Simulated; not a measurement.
Method: DFT PBE, scalar-relativistic, plane waves, PAW. Settings: cutoff 420 eV, Γ-centred meshes spaced at most about 0.3 Å⁻¹, and about 0.25 Å⁻¹ or finer for metals (2π included), Gaussian smearing. Spin is collinear.

Temperature and zero-point effects are left out.

Compare these two cells of FeNi3, each relaxed at this level.

A. (parallel moments up to 2.8 μB) Space group Pmmn (No. 59), orthorhombic, a = 4.061 Å, b = 5.023 Å, c = 4.355 Å. Around Fe lie 12 Ni at 2.50–2.51 Å; Ni on a site of symmetry mm2 has 8 Ni at 2.49–2.53 Å and 4 Fe at 2.50–2.51 Å; Ni on a site of symmetry m has 8 Ni at 2.49–2.53 Å and 4 Fe at 2.50–2.51 Å.

B. (parallel moments up to 2.9 μB) Space group Pm-3m (No. 221), cubic, a = 3.544 Å. Fe has 12 Ni at 2.51 Å; Ni has 4 Fe at 2.51 Å and 8 Ni at 2.51 Å.

Question: Which form is favoured at zero pressure, and by what margin per atom?

Answer: B is lower, by 19 meV/atom. A has Fe and Ni ordered on hcp sites, space group Pmmn (No. 59), 11.1 Å³/atom and no gap on its mesh; B has the Cu3Au (L1_2) type, space group Pm-3m (No. 221), 11.1 Å³/atom and no gap. Origin: A, reached from a Materials Project cell; B, reached from a cell as deposited in COD, among other starts. Shaken at random and relaxed again, A came back. Checks on B: no imaginary mode at Γ (other wave vectors untested).

For metals, differences of a few meV/atom aren't resolved. The magnetic state reached may not be the lowest. Some types were kept out of the candidates beforehand, so the set may lack a known form.
